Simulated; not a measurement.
The system is Te.

```
Te
1.0
     4.45400    0.00000    0.00000
    -2.22700    3.85728    0.00000
     0.00000    0.00000    5.92400
Te
3
Direct
  0.73100 0.73100 0.00000
  0.00000 0.26900 0.66667
  0.26900 0.00000 0.33333
```

Base run:

* Program: an electronic-structure code
* Functional: r2SCAN
* Potentials or basis: all-electron LAPW, scalar-relativistic
* Cutoff: 215 eV (chosen from the basis error)
* Basis error allowed: 0.002 eV/atom
* k mesh: 7 × 7 × 5
* Occupations: fermi-dirac, width 0.05 eV
* Spin: no spin polarisation

Its results: pressure 0.9 GPa; largest force 0.097 eV/Å.

**Question.** The run is repeated on the same cell with these changes: functional from r2SCAN to PBE. What comes out?

**Answer.** Pressure 1.5 GPa; largest force 0.144 eV/Å.

Of two timed runs behind this (inputs of 3 atoms), the shorter took 47 s of wall time and the longer 53 s, on 2 threads of AMD EPYC 7R43 (Zen 3). The hosts were shared, and the program was a development build.
